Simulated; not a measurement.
The system is MgNi3C.

```
Ni Mg C
1.0
     3.80890    0.00000    0.00000
     0.00000    3.80890    0.00000
     0.00000    0.00000    3.80890
Ni Mg C
3 1 1
Direct
  0.50000 0.50000 0.00000
  0.50000 0.00000 0.50000
  0.00000 0.50000 0.50000
  0.00000 0.00000 0.00000
  0.50000 0.50000 0.50000
```

Base run:

| Quantity | Value |
| --- | --- |
| Program | unnamed code |
| Functional | PBE |
| Potentials or basis | built-in PAW |
| Cutoff | 420 eV (not typed: the program's choice for these potentials) |
| k mesh | 6 × 6 × 6 |
| Occupations | fermi-dirac, width 0.05 eV |
| Spin | collinear spin, ferromagnetic start |
| Starting moments | [1.0, 1.0, 1.0, 0.0, 0.0] μB |
| Fixed moment | 3 μB |

Its results: pressure 6.6 GPa; site moments Ni +0.79; Mg +0.04; C +0.22 μB.

Problem. The run is repeated on the same cell with these changes: fixed moment from 3 μB to 2.2 μB; moments at the start from [1.0, 1.0, 1.0, 0.0, 0.0] to [0.73, 0.73, 0.73, 0.0, 0.0]. What comes out?

Solution. Pressure 3.9 GPa; site moments Ni +0.59; Mg +0.01; C +0.19 μB.

Caveats: the total moment is fixed, so each spin has its own Fermi level; the thresholds are loose for stress.

Of two timed runs behind this (PBE single point; inputs of 5 atoms), the shorter needed 3 s of wall time and the longer 3.1 s, on 2 threads of Arm Neoverse V2. Launch command: `dft run input.yaml --threads 2 --pin off --max-ram 5632MiB --backend cpu --events-out ev --progress --plain --runs-dir out`. The hosts were shared with other jobs. The program was a development build.
